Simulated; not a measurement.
**Co2Ge: biaxial strain in the a-b plane**

An exercise on one series of results from a longer session: the logs are not shown, and one member is left open.

Computed with an electronic-structure code (DFT PBEsol, scalar-relativistic, plane waves, PAW, unless a step's input says otherwise).

3 further runs of the same task are left out: 3 set aside as unsound or not needed.

### The structure to begin with

The structure is hexagonal, space group P6_3/mmc (No. 194). Conventional cell: a = 3.947 Å, b = 3.947 Å, c = 4.932 Å, α = 90.00°, β = 90.00°, γ = 120.00°. Around Co (site symmetry -6m2) lie 5 Ge at 2.28 to 2.47 Å and 6 Co at 2.59 Å. Co (site symmetry -3m) is surrounded by 8 Co at 2.47 to 2.59 Å and 6 Ge at 2.59 Å. Around Ge (site symmetry -6m2) lie 11 Co at 2.28 to 2.59 Å.

Structure file:

```cif
data_structure
_symmetry_space_group_name_H-M 'P 1'
_symmetry_Int_Tables_number 1
_cell_length_a 3.9474
_cell_length_b 3.9474
_cell_length_c 4.9315
_cell_angle_alpha 90.000
_cell_angle_beta 90.000
_cell_angle_gamma 120.000
_cell_volume 66.55
loop_
_atom_site_label
_atom_site_type_symbol
_atom_site_fract_x
_atom_site_fract_y
_atom_site_fract_z
_atom_site_occupancy
Co1 Co 0.66667 0.33333 0.25000 1
Co2 Co 0.00000 0.00000 0.50000 1
Co3 Co 0.00000 0.00000 0.00000 1
Co4 Co 0.33333 0.66667 0.75000 1
Ge1 Ge 0.33333 0.66667 0.25000 1
Ge2 Ge 0.66667 0.33333 0.75000 1
```

It goes back to an entry of the Materials Project.

It is the result of an earlier relaxation at this level (volume 11.09 Å³/atom; gap on the mesh: none (metal)).

The unstrained cell comes from an earlier run at this level (6 atoms, E(σ→0) -28879.8947 eV, gap none (metal)).

Set-up of the first run:

input.yaml

```yaml
crystal:
  lattice:
    - [3.9079441059, 0.0, 0.0]
    - [-1.9539720529, 3.3843788723, 0.0]
    - [0.0, 0.0, 4.9610999385]
  atoms:
    - { symbol: Co, position: [0.6666666667, 0.3333333333, 0.25] }
    - { symbol: Co, position: [0.0, 0.0, 0.5] }
    - { symbol: Co, position: [0.0, 0.0, 0.0] }
    - { symbol: Co, position: [0.3333333333, 0.6666666667, 0.75] }
    - { symbol: Ge, position: [0.3333333333, 0.6666666667, 0.25] }
    - { symbol: Ge, position: [0.6666666667, 0.3333333333, 0.75] }
basis:
  ecutwfc: 420
kpoints:
  mp_grid: { grid: [12, 12, 8] }
hamiltonian:
  xc: pbesol
scf:
  occupations: { method: gaussian, width: 0.1 }
output:
  forces: true
  stress: true
  eigenvalues: true
relax:
  adjacent_minimum: "off"
  f_tol: 0.008
  max_steps: 40
  cell: { stress_tol: 0.015, fix: [a, b, gamma] }
```

Launch:

```console
dft run input.yaml --threads 1 --pin off --max-ram 2560MiB --backend cpu --events-out ev --progress --plain --runs-dir out
```

Steps of the session up to this table: The cell strained by -1.0 %; Strain +1.0 %; Strain -2.0 %; At +2.0 %; The cell strained by -3.0 %; At +3.0 %.

One table of the session follows, with a row left open; its other results are not shown here.

```
strain (%)  ΔE (meV/atom)  a (Å)  b (Å)  c (Å)
      -3.0           38.4  3.829  3.829  5.020
      -2.0           16.6  3.868  3.868  4.988
      -1.0              ?      ?      ?      ?
      +0.0            0.0  3.947  3.947  4.932
      +1.0            3.8  3.987  3.987  4.906
      +2.0           14.8  4.026  4.026  4.882
      +3.0           32.1  4.066  4.066  4.859
```

Q: Estimate the row for strain (%) = -1.0 from the others.

Worked estimate for «ΔE (meV/atom)». A straight line through the neighbours (-2.0, 16.6) and (0.0, 0.0) gives 16.6 + (0.0 − 16.6) × (-1.0 + 2.0) / (0.0 + 2.0) = 8.3; a parabola fitted to 4 rows on both sides gives 4.0.

As computed: ΔE (meV/atom): 4.0; a (Å): 3.908; b (Å): 3.908; c (Å): 4.959. In «ΔE (meV/atom)» the line misses by +4.3 and the parabola by 0.0.

ΔE is over the unstrained cell. Stress in GPa, positive in compression, on the Cartesian axes of the input. 

Limits of these values: The final runs have no spin polarisation, so no magnetic state was tried and one may lie lower.

Wall time of the runs with 6 atoms in the input: PBEsol single point, 13 s; PBEsol cell relaxation (7 runs), 25 s to 2.8 min each. They ran on one thread of Arm Neoverse N1 or Intel Xeon 6975P-C (Granite Rapids). The times give a sense of scale, and aren't a controlled comparison. The hosts were shared with other jobs. The program was a development build.
